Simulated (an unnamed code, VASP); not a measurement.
## One calculation of TaN, two programs

```
Ta N
1.0
     2.92177    0.00000    0.00000
    -1.46088    2.53033    0.00000
     0.00000    0.00000    5.91652
Ta N
2 2
Direct
  0.00000 0.00000 0.50000
  0.00000 0.00000 0.00000
  0.33333 0.66667 0.25000
  0.66667 0.33333 0.75000
```

The cell comes from a database or a generator and needn't be the stable form of this composition.

Alike in both runs: task relaxation of cell and atoms; functional PBE; k mesh 10 × 10 × 5; occupations fermi-dirac, width 0.05 eV; no spin polarisation.

```csv
,VASP,unnamed code
version,VASP 6.6.1,unnamed code
potentials or method,"VASP PAW PBE potentials, release 64 (Ta_pv, N)",unnamed-code PAW
plane-wave cutoff (eV),600,420
valence electrons in the cell,32,36
```

|  | VASP | unnamed code | unnamed code less VASP |
| --- | --- | --- | --- |
| gap on the k mesh at the Fermi level, each at its own relaxed structure (eV) | none | none | - |
| relaxed volume (Å³/atom) | 10.92 | 10.90 | -0.018 |
| relaxed cell length with the largest relative difference (Å) | 2.920 | 2.918 | -0.0018 |

A gap of «none» marks a metal or a gap that the smearing closes. The two sets of potentials don't hold the same shells in valence.

Caveats: the plane-wave basis is chosen anew once the cell has moved, so the energies of steps on either side of that aren't comparable (unnamed code); the pressure holds a Pulay correction of +0.4 GPa for the finite cutoff (unnamed code). Spin-orbit coupling is left out, which matters for the levels of Ta.

Run times:

|  | VASP | unnamed code |
| --- | --- | --- |
| wall time | not given | 6.2 s |
| run on | 1 core | 1 thread |
| processor | Intel Xeon 6975P-C (Granite Rapids) | Intel Xeon at 2.3 GHz |
| launch command | `mpirun -np 1 vasp_std > vasp.out` | `dft run input.yaml --threads 1 --pin off --max-ram 3584MiB --backend cpu --events-out ev --progress --plain --runs-dir out` |

Each run was timed once on a shared host, so it is rough. The unnamed code's time covers its whole relaxation, of 4 steps. The unnamed code was a development build.
